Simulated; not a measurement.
Varying the input for Te2Rh

All trials start from this input:

```yaml
crystal:
  lattice:
    - [3.9200001806, 0.0, 0.0]
    - [-1.9600000903, 3.3948197393, 0.0]
    - [0.0, 0.0, 5.41]
  atoms:
    - { symbol: Te, position: [0.3333333333, 0.6666666667, 0.25] }
    - { symbol: Te, position: [0.6666666667, 0.3333333333, 0.75] }
    - { symbol: Rh, position: [0.0, 0.0, 0.0] }
basis:
  ecutwfc: 420
kpoints:
  mp_grid: { grid: [6, 6, 4] }
hamiltonian:
  xc: pbe
scf:
  occupations: { method: gaussian, width: 0.1 }
output:
  forces: true
  stress: true
  eigenvalues: true
```

Command:

```bash
dft run input.yaml --threads 1 --pin off --max-ram 1331MiB --backend cpu --events-out ev --progress --plain --runs-dir out
```

The run converges in 6 SCF iterations on 24 irreducible k-points: pressure 3.64 GPa, largest force 0.293 eV/Å, no gap.

Settings here are deliberately varied, not converged. Each trial's input is given as a difference from the reference's; energies are extrapolated to zero smearing where there is one, and pressure is positive in compression. Charged cells sit in a uniform background, and their pressures hang on that convention.

Trial 1:

```diff
 crystal:
   atoms:
-    - { symbol: Rh, position: [0.0, 0.0, 0.0] }
+    - { symbol: Rh2+, position: [0.0, 0.0, 0.0] }
 basis:
+  ecutrho_ratio: 4
 kpoints:
-  mp_grid: { grid: [6, 6, 4] }
+  mp_grid: { kspacing: -0.2 }
 scf:
-  occupations: { method: gaussian, width: 0.1 }
+  occupations: { method: tetrahedron_uncorrected }
+  max_iter: 90
```

The program refuses the input:

```text
Error: YAML parse error: error: line 9 column 17: `Rh2+` is not an element symbol (H … Og, case-exact)
```

Next try, with these keys changed back:

```diff
 crystal:
   atoms:
-    - { symbol: Rh2+, position: [0.0, 0.0, 0.0] }
+    - { symbol: Rh, position: [0.0, 0.0, 0.0] }
```

The program refuses the input:

```text
Error: invalid value for `kpoints.mp_grid.kspacing`: must be finite and > 0; got -0.2 Å⁻¹
```

Next try, with these keys changed back:

```diff
 kpoints:
-  mp_grid: { kspacing: -0.2 }
+  mp_grid: { grid: [6, 6, 4] }
```

The run converges in 7 SCF iterations on 24 irreducible k-points: energy 38.7 meV per atom above the reference, pressure 4.09 GPa, largest force 0.327 eV/Å, no gap. It warns that the printed bands weren't solved further after the SCF.

Trial 2:

```diff
+total_charge: -0.1
 hamiltonian:
-  xc: pbe
+  xc: pbesol
```

The run converges in 7 SCF iterations on 24 irreducible k-points: pressure -0.63 GPa (with the neutralising background of the charged cell), largest force 0.053 eV/Å, no gap.

Trial 3:

```diff
 basis:
+  precision: f64
 kpoints:
-  mp_grid: { grid: [6, 6, 4] }
+  mp_grid: { grid: [6, 1, 3] }
 hamiltonian:
-  xc: pbe
+  xc: pbesol
```

The run converges in 8 SCF iterations on 10 irreducible k-points: pressure 7.68 GPa, largest force 0.279 eV/Å, no gap. It warns that the mesh lowers the symmetry.

Trial 4:

```diff
+total_charge: 0.25
 basis:
-  ecutwfc: 420
+  ecutwfc: -300
 scf:
-  occupations: { method: gaussian, width: 0.1 }
+  occupations: { method: gaussian, width: 0.21 }
+  n_extra_bands: -2
+  max_iter: 99
```

The program refuses the input:

```text
Error: YAML parse error: error: line 19 column 18: invalid u64
```

Next try, with these keys changed back:

```diff
 scf:
-  n_extra_bands: -2
```

The program refuses the input:

```text
Error: invalid value for `basis.ecutwfc`: must be finite and > 0; got -300 eV
```

Next try, with these keys changed back:

```diff
 basis:
-  ecutwfc: -300
+  ecutwfc: 420
```

The run converges in 7 SCF iterations on 24 irreducible k-points: pressure 3.25 GPa (with the neutralising background of the charged cell), largest force 0.311 eV/Å, no gap.

Trial 5 (atoms moved):

```diff
 crystal:
   atoms:
-    - { symbol: Te, position: [0.3333333333, 0.6666666667, 0.25] }
-    - { symbol: Te, position: [0.6666666667, 0.3333333333, 0.75] }
-    - { symbol: Rh, position: [0.0, 0.0, 0.0] }
+    - { symbol: Te, position: [0.3514195361, 0.6779363276, 0.2965679824] }
+    - { symbol: Te, position: [0.8015106248, 0.3019947523, 0.7264735269] }
+    - { symbol: Rh, position: [0.0204199711, 0.0401355664, 0.0406357449] }
+total_charge: 0.1
 kpoints:
-  mp_grid: { grid: [6, 6, 4] }
+  mp_grid: { grid: [3, 3, 1] }
```

The run converges in 7 SCF iterations on 5 irreducible k-points: pressure 5.84 GPa (with the neutralising background of the charged cell), largest force 3.797 eV/Å, no gap.

Trial 6:

```diff
-basis:
-  ecutwfc: 420
+basis: {}
 kpoints:
-  mp_grid: { grid: [6, 6, 4] }
+  mp_grid: { grid: [3, 3, 1], shift: [0.5, 0.5, 0] }
 hamiltonian:
+  pseudopotentials: { kind: nc }
 scf:
-  occupations: { method: gaussian, width: 0.1 }
+  occupations: { method: fermi_dirac, width: 0.29 }
```

The run converges in 8 SCF iterations on 4 irreducible k-points: at 1197 eV, the cutoff that these potentials take when none is typed, pressure 3.12 GPa, largest force 0.386 eV/Å, no gap. It warns that the mesh lowers the symmetry.